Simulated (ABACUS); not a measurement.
## AgI under changes of volume

One of the cells (29.346 Å³/atom); the others are scaled copies at fixed shape and fractional positions:

```
I Ag
1.0
     0.00000    3.08450    3.08450
     3.08450    0.00000    3.08450
     3.08450    3.08450    0.00000
I Ag
1 1
Direct
  0.50000 0.50000 0.50000
  0.00000 0.00000 0.00000
```

Measurements of this composition are mostly on another form, of space group No. 229.

```yaml
Program: ABACUS 3.10.1
Functional: PBE
Potentials_or_basis: PseudoDojo NC SR 0.4.1 PBE standard
Cutoff: 1361 eV
Density_cutoff: 5442 eV
Basis: DZP LCAO (the cutoffs set its grid)
k_mesh: 8 × 8 × 8
Occupations: fermi-dirac, width 0.05 eV
Spin: no spin polarisation
```

| volume (Å³/atom) | energy over the lowest point (meV/atom) | pressure (GPa) | gap on the mesh (eV) |
| --- | --- | --- | --- |
| 27.586 | 21.48 | 3.3 | 0.57 |
| 28.173 | 11.24 | 2.3 | 0.63 |
| 28.759 | 4.48 | 1.4 | 0.68 |
| 29.346 | ? | ? | ? |
| 29.933 | 0.00 | -0.1 | 0.79 |
| 30.520 | 1.46 | -0.7 | 0.83 |
| 31.107 | 5.26 | -1.3 | 0.88 |

**Question.** What does the run at 29.346 Å³/atom give?

**Answer.** Energy over the lowest point 0.85 meV/atom; pressure 0.6 GPa; gap on the mesh 0.74 eV.

Worked out: A Birch-Murnaghan fit of order 3 (a polynomial in V^(-2/3)) to the other rows has its minimum at 29.84 Å³/atom with B0 = V·E''(V) = 35 GPa and B' = 5.0. It gives 0.85 meV/atom at 29.346 Å³/atom, against the run's 0.85, and -dE/dV = 0.6 GPa, against 0.6. A straight line through the other rows of the gap, of slope 2.57 eV per unit of ln V, gives 0.73 eV, against the run's 0.74.

Energies are extrapolated to zero smearing.

Caveats: the atomic orbitals were generated for these runs and aren't a published set; spin-orbit coupling is left out, which moves the levels of the heavy elements; the basis of atomic orbitals isn't converged, which shifts pressures, moduli and gaps.

A mesh can miss the band edges.

Run times: 7 timed runs behind this (PBE equation of state; inputs of 2 atoms) took 4.4 to 5.6 s of wall time each (median 4.8 s), on 4 MPI ranks of Intel Xeon at 2.6 GHz (Ice Lake). Launch command: `OMP_NUM_THREADS=1 mpirun -np 4 abacus > log`. The hosts were shared, so the times are rough.
